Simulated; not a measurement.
Starting structure of a cell relaxation (symmetry kept):

Space group Pm-3m (No. 221). a = 3.924 Å, b = 3.924 Å, c = 3.924 Å, α = 90.00°, β = 90.00°, γ = 90.00°
```tsv
atom	site	symmetry	x	y	z
Al	3c	4/mm.m	0.0000	0.5000	0.5000
Cu	1a	m-3m	0.0000	0.0000	0.0000
```

Computed with DFT PBE, scalar-relativistic, plane waves, PAW.

Plane waves to 420 eV, a k mesh through Γ of 12×12×12 on the computed 4-atom cell and Gaussian smearing (0.10 eV); no spin polarisation.

Q: What does it relax to?

A: The volume goes up by 0.05 Å³/atom to 15.16 Å³/atom, and the energy changes by under 0.1 meV/atom. Final structure:
```cif
data_structure
_symmetry_space_group_name_H-M 'Pm-3m'
_symmetry_Int_Tables_number 221
_cell_length_a 3.9289
_cell_length_b 3.9289
_cell_length_c 3.9289
_cell_angle_alpha 90.000
_cell_angle_beta 90.000
_cell_angle_gamma 90.000
_cell_volume 60.65
loop_
_atom_site_label
_atom_site_type_symbol
_atom_site_symmetry_multiplicity
_atom_site_Wyckoff_symbol
_atom_site_fract_x
_atom_site_fract_y
_atom_site_fract_z
_atom_site_occupancy
Al1 Al 3 c 0.00000 0.50000 0.50000 1
Cu1 Cu 1 a 0.00000 0.00000 0.00000 1
```

Run time: a run of the PBE cell relaxation behind this (4 atoms in its input) took 20 s of wall time on one thread of Arm Neoverse V1, with a peak memory of 0.37 GiB. Command: `dft run input.yaml --threads 1 --pin off --max-ram 2560MiB --backend cpu --events-out ev --progress --plain --runs-dir out`. The host was shared with other jobs. The program was a development build.
